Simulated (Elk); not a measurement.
# Mg in Elk: convergence with rgkmax

The system is Mg.

```
Mg
1.0
     0.00000    2.24426    2.24426
     2.24426    0.00000    2.24426
     2.24426    2.24426    0.00000
Mg
1
Direct
  0.00000 0.00000 0.00000
```

This isn't the form of Mg at room conditions, which is hcp.

- Program: Elk 11.2.3 (patched build)
- Task: convergence study
- Functional: PBE
- Potentials or basis: APW+lo
- rgkmax: 4
- k mesh: 10 × 10 × 10
- Occupations: fermi-dirac, width 0.05 eV
- Spin: no spin polarisation

These are the settings of the first run; the series varies rgkmax, with any setting tied to it.

Hardware: 4 threads of Arm Neoverse V1 (shared host).

| rgkmax | energy less the tightest run, at zero smearing (meV/atom) | SCF cycles | CPU time (s) | peak memory (GiB) |
| --- | --- | --- | --- | --- |
| 4 | 876.06 | 13 | 5.3 | 0.06 |
| 5 | 290.47 | 13 | 5.5 | 0.06 |
| 6 | 82.34 | 13 | 5.9 | 0.06 |
| 7 | 19.69 | 13 | 6.6 | 0.06 |
| 8 | 4.38 | 13 | 7.8 | 0.06 |
| 9 | 0.86 | 14 | 11 | 0.07 |
| 10 | 0.14 | 14 | 15 | 0.08 |
| 11 | 0.00 | 13 | 22 | 0.1 |

Against the tightest run, the energy stays within 1 meV/atom from 9 on. The tightest run that finished is the yardstick and may itself not be fully converged.
